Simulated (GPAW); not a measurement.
Write an ASE script for GPAW 26.7.0 that does the following.

```yaml
Task: relaxation of cell and atoms
Functional: PBEsol
Dispersion: D3(BJ)
Potentials_or_basis: PAW data sets generated in the run's folder for this functional
Cutoff: 600 eV
Basis: pw
k_mesh: 9 × 9 × 5
Occupations: fermi-dirac, width 0.05 eV
Spin: no spin polarisation
Maxiter: 150
Optimizer: BFGS
Fmax: 0.02 eV/Å
Max_steps: 60
Convergence: density=1e-05 forces=0.0001
```

Crystal: Ti.

```
Ti
1.0
     2.95000    0.00000    0.00000
    -1.47500    2.55477    0.00000
     0.00000    0.00000    4.68000
Ti
2
Direct
  0.66667 0.33333 0.75000
  0.33333 0.66667 0.25000
```

One way to write it, as run:

run.py

```python
from ase import Atoms
from ase.calculators.mixing import SumCalculator
from ase.filters import FrechetCellFilter
from ase.io import write
from ase.optimize import BFGS
from dftd3.ase import DFTD3
from gpaw import GPAW, PW, setup_paths

setup_paths.insert(0, '.')

atoms = Atoms(['Ti', 'Ti'],
              cell=[[2.95, 0.0, 0.0],
                    [-1.475, 2.5547749412, 0.0],
                    [0.0, 0.0, 4.68]],
              scaled_positions=[[0.6666666667, 0.3333333333, 0.75],
                                [0.3333333333, 0.6666666667, 0.25]],
              pbc=True)

calc = GPAW(mode=PW(600),
            xc='PBEsol',
            kpts={'size': (9, 9, 5), 'gamma': True},
            occupations={'name': 'fermi-dirac', 'width': 0.05},
            nbands=24,
            convergence={'density': 1e-05, 'forces': 0.0001},
            maxiter=150,
            txt='gpaw.txt')
atoms.calc = SumCalculator([calc, DFTD3(method='pbesol', damping='d3bj')])
opt = BFGS(FrechetCellFilter(atoms), trajectory='relax.traj', logfile='-')
done = opt.run(fmax=0.02, steps=60)
calc.write('gs.gpw')
write('result.traj', atoms)
print('Converged:', done)
print('Cell:', atoms.cell.cellpar().round(4))
print('Volume:', round(atoms.get_volume(), 4))
print(atoms.get_scaled_positions().round(5))
```

Potentials or basis: PAW data sets generated in the run's folder for this functional, pw.

Command:

```sh
$ gpaw-setup -f PBEsol Ti
$ OMP_NUM_THREADS=1 python run.py
```

It gave:

The relaxed volume is 15.84 Å³/atom and the relaxed cell is a = 2.848 Å, b = 2.848 Å, c = 4.510 Å, α = 90.00°, β = 90.00°, γ = 120.00°. The space group after relaxing (to 0.05 Å) is P6_3/mmc (No. 194), the energy gained by relaxing is 61.9 meV/atom and the ionic steps are 4. The pressure after relaxing is -0.1 GPa and the band gap on the k mesh is none (metal or under the smearing width). The dispersion energy per atom is -0.658 eV.

Caveat: the real-space grid changes only in steps as the cell moves; pairwise dispersion overbinds metals, which lowers pressure and volume.

It took 110 s on 1 thread of Arm Neoverse V1, with other jobs on the host, peak memory 0.25 GiB.
